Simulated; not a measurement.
# PIr2: computed properties

Theory: DFT PBE, scalar-relativistic, plane waves, PAW.

Settings: cutoff 420 eV, Γ-centred mesh 14×14×14 on the computed 3-atom cell, Gaussian smearing of 0.10 eV; no spin polarisation.

The structure is relaxed at this level of theory with its symmetry kept. Whether it is the stable form of this composition wasn't checked.

```
CELL_PARAMETERS angstrom
0.00000 2.79296 2.79296
2.79296 0.00000 2.79296
2.79296 2.79296 0.00000
ATOMIC_POSITIONS crystal
P 0.00000 0.00000 0.00000
Ir 0.25000 0.25000 0.25000
Ir 0.75000 0.75000 0.75000
```

(1) Formation energy from the elements' standard states (uncorrected)?

(2) Density of states at the Fermi level?

(3) Löwdin character within 0.5 eV of the Fermi level?

(4) Bulk modulus?

(5) Its pressure derivative?

(6) Bader charges (e)?

Spin-orbit coupling is left out, which matters for the bands of heavy elements.

Results:

(1) -0.400 eV/atom.

(2) 0.83 states/eV per cell.

(3) Ir 5d 76 %, P 3p 10 %, unprojected 7 %.

(4) 277 GPa.

(5) 4.9.

(6) P (1 in the cell) 0.29, Ir (2 in the cell) -0.14.

Time and hardware: 11 of the runs behind this took 3.9 to 32 s of wall time each (median 4.2 s), on 1 to 2 threads of Arm Neoverse V2 (where recorded). Some hosts were shared, and the program was a development build.
